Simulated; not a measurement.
input.yaml

```yaml
crystal:
  lattice:
    - [4.0144806806, 0.0, 0.0]
    - [0.0, 4.0144806806, 0.0]
    - [0.0, 0.0, 4.0144806806]
  atoms:
    - { symbol: Ba, position: [0.0, 0.0, 0.0] }
    - { symbol: Zn, position: [0.5, 0.5, 0.5] }
basis:
  ecutwfc: 420
kpoints:
  mp_grid: { grid: [10, 10, 10] }
hamiltonian:
  xc: pbe
scf:
  occupations: { method: gaussian, width: 0.1 }
output:
  forces: true
  stress: true
  eigenvalues: true
  populations: true
```

Run as
```bash
dft run input.yaml --threads 1 --pin off --max-ram 1331MiB --backend cpu --events-out ev --progress --plain --runs-dir out
```

Method: DFT PBE, scalar-relativistic, plane waves, PAW.

Part of what the program printed, abridged (final results; tables in files aren't shown):

```
SCF 1 converged in 8 iterations: F = -9268.911404 eV  dr2 = 3.70e-8
SCF converged after 8 iterations
Free energy (F): -9268.911404 eV
Harris-Foulkes:  -9268.911404 eV  (|F-HF|=3.70e-8)
Internal energy: -9268.902838 eV  (E = F + TS)
E sigma→0 (E₀):  -9268.907121 eV
Entropy (-TS):   -0.008565 eV (-4.283 meV/atom)
Fermi energy:    8.264535 eV
--- Per-component energies (eV) ---
  E_band       = -32.171822
  E_kinetic    = 299.156392
  E_local      = -2202.077638  (includes V_loc(G=0)·N_el)
  E_nonlocal   = 667.417933
  E_hartree    = 908.631749
  E_xc         = -305.059206
  E_vxc        = -187.156563  (∫ρ·V_xc dr)
  E_paw        = -7050.177984  (= ΣΔE_a)
  E_vpaw       = -426.763662  (= ΣTr[D̂ρ^β])
  E_aug_tail   = -0.000364  (compensation charges beyond the density's cutoff)
  E_ewald      = -1586.793720
  E_smearing   = -0.008565  (= −TS)
--- Forces (eV/Å), atoms counted from 1 ---
  atom   1  Ba     0.00000000     0.00000000     0.00000000
  atom   2  Zn     0.00000000     0.00000000     0.00000000
--- Stress (GPa, compression-positive) ---
        1.473622       0.000000       0.000000
        0.000000       1.473622       0.000000
        0.000000       0.000000       1.473622
  P = ⅓ Tr σ = 1.4736 GPa (14.736 kbar)
--- Band table (eV; the first three rows and the last of 56) ---
  k-point 0: bands = ["-19.8860", "-4.8397", "-4.8397", "-4.8397", "1.2829", "1.2829", "1.3595", "1.3595", "1.3595", "2.8983", "8.8359", "8.8359", "12.0318", "12.0318", "12.0318"]
  k-point 1: bands = ["-19.8808", "-4.9184", "-4.8334", "-4.8334", "1.2848", "1.2930", "1.3599", "1.3599", "1.3601", "3.0370", "8.8549", "8.8822", "11.6679", "11.6679", "11.6882"]
  k-point 2: bands = ["-19.8674", "-5.1151", "-4.8169", "-4.8169", "1.2897", "1.3190", "1.3611", "1.3611", "1.3617", "3.4221", "8.6162", "9.0124", "11.0391", "11.0391", "11.4845"]
  k-point 55: bands = ["-19.7307", "-5.3261", "-5.3261", "-5.3261", "1.3662", "1.3662", "1.3662", "1.4255", "1.4255", "6.4492", "6.9955", "6.9955", "6.9955", "14.1127", "14.1127"]
--- Löwdin populations: 2 sites ---
  site symbol q [e]
     0     Ba      9.1620
     1     Zn     11.6737
  spilling = 0.052923 (of n_electrons = 22.000000)
```

The calculation finished and met its thresholds.

Cost: the PBE single point behind this (2 atoms in its input) took 10 s of wall time on one thread (processor not recorded). The program was a development build.
